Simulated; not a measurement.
# Band structure of ZrAg

```
Zr Ag
1.0
     3.46800    0.00000    0.00000
     0.00000    3.46800    0.00000
     0.00000    0.00000    6.60300
Zr Ag
2 2
Direct
  0.00000 0.50000 0.64500
  0.50000 0.00000 0.35500
  0.00000 0.50000 0.10500
  0.50000 0.00000 0.89500
```

Atoms are numbered in the order listed.

The cell is COD entry 1509569, as deposited and not checked against the literature; nothing was relaxed.

These are results of an electronic-structure code, DFT, PBE, all-electron LAPW, scalar-relativistic, not measurements.

Settings: a Γ-centred 10×10×5 k mesh, Fermi–Dirac smearing of 0.05 eV, basis error target 0.5 meV/atom, no spin polarisation.

Points in fractions of the reciprocal vectors of this cell: Γ (0, 0, 0), X (0, 0.5, 0), M (0.5, 0.5, 0), Z (0, 0, 0.5), R (0, 0.5, 0.5), A (0.5, 0.5, 0.5). The path joins them by straight lines in the order Γ–X–M–Γ–Z–R–A–Z–X; legs that retrace an earlier one aren't tabulated. Energies are in eV from the Fermi level.

Question: List the levels at R between -14 and 6 eV.

Answer: -6.20 (×2), -5.80 (×2), -4.94 (×2), -4.74 (×2), -4.17 (×2), -3.07 (×2), -1.08 (×2), -0.30 (×2), 0.71 (×2), 1.47 (×2), 3.89 (×2), 4.64 (×2).

Question: List the levels at A between -14 and 6 eV.

Answer: -5.94 (×2), -5.64 (×2), -5.03 (×2), -4.72 (×2), -4.27 (×2), -2.34 (×2), -1.18 (×2), -0.82 (×2), 1.77 (×2), 3.67 (×2), 4.31 (×2), 5.37 (×2).

Question: List the levels at Γ between -14 and 6 eV.

Answer: -7.13, -6.33, -6.08, -5.47, -5.17 (×2), -4.97, -4.70, -4.63 (×2), -4.00, -3.47, -2.08, -1.50, 0.81 (×2), 1.01, 1.61, 2.27, 3.41 (×2), 3.48, 4.08.

Question: What is the band gap?

Answer: none: bands cross the Fermi level, a metal.

The run behind this (4 atoms in its input) took 65 s of wall time on one thread (processor not recorded). The command was `dft run input.yaml --threads 1 --pin off --max-ram 3072MiB --backend cpu --events-out ev --progress --plain --runs-dir out`. The program was a development build.
